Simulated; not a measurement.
**CaTl3: iterations to self-consistency**

Method: DFT PBE, scalar-relativistic, plane waves, PAW.

```xyz
4
Lattice="4.7940 0.0000 0.0000 0.0000 4.7940 0.0000 0.0000 0.0000 4.7940" Properties=species:S:1:pos:R:3 pbc="T T T"
Ca    0.0000    0.0000    0.0000
Tl    0.0000    2.3970    2.3970
Tl    2.3970    0.0000    2.3970
Tl    2.3970    2.3970    0.0000
```

```
plane-wave cutoff : 420 eV
Γ-centred k-mesh  : 10×10×10
occupation rule   : Gaussian smearing, 0.1 eV
spin treatment    : unpolarised
```

Each run starts from superposed atomic densities and uses Broyden mixing with its automatic preconditioner, at most 120 iterations and the default threshold on the density residual; only the length of the Broyden history differs.

Q: Order these values of the length of the Broyden history from fewest iterations to most.
A. 16
B. 2
C. 3
D. 1

A: A (9 iterations), C (10 iterations), B (11 iterations), D (12 iterations).

```csv
length of the Broyden history,iterations,converged,"density residual (eV) at iterations 1, 3, 5"
1,12,yes,0.67 0.012 0.00024
2,11,yes,0.67 0.012 0.00017
3,10,yes,0.67 0.012 7.2e-05
16,9,yes,0.67 0.012 7.2e-05
```

Cost: 4 timed runs behind this (PBE single point; inputs of 4 atoms) took 6.7 to 7.9 s of wall time each, on 2 threads (processor not recorded). The program was a development build.
